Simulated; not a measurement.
# One structure type, 3 elements: Al2CdSe4, Sc2CdSe4, CdIn2Se4

All values are calculated (DFT, r2SCAN, plane waves and PAW, scalar-relativistic, 500 eV cutoff), not measured. The cells come from the Materials Project (computed, not necessarily observed phases), with the atoms as given. Spin–orbit coupling is left out. All compounds take space group Fd-3m with the same Wyckoff sites and nearly the same cell shape, and differ in the element M (Al, Sc, In). Sites are named by their Wyckoff letter. V_zz in 10²¹ V/m².

| M | compound | source | cell edges (Å) | first shell of Se on e | Se on e: V_zz (η) | M on d: V_zz (η) |
| --- | --- | --- | --- | --- | --- | --- |
| Al | Al2CdSe4 | MP | 10.844 | 3 Al at 2.57 Å, 1 Cd at 2.61 Å | 2.51 (0.00) | -0.36 (0.00) |
| Sc | Sc2CdSe4 | MP | 11.291 | 1 Cd at 2.64 Å, 3 Sc at 2.72 Å | ? | ? |
| In | CdIn2Se4 | MP | 11.577 | 1 Cd at 2.70 Å, 3 In at 2.79 Å | 4.89 (0.00) | -1.41 (0.00) |

Q: Estimate the values withheld for Sc2CdSe4.

A: Se on e: 10.38 (0.00); Sc on d: -0.030 (0.00).

In Sc2CdSe4, CdIn2Se4 small gradients can still move by 0.1 or more with the k-mesh.

Time and hardware: 3 timed runs behind this (inputs of 14 atoms) took 34 to 82 s of wall time each, on one thread of various AMD EPYC, Arm Neoverse and Intel Xeon processors. The hosts were shared, so the times are rough. The program was a development build.
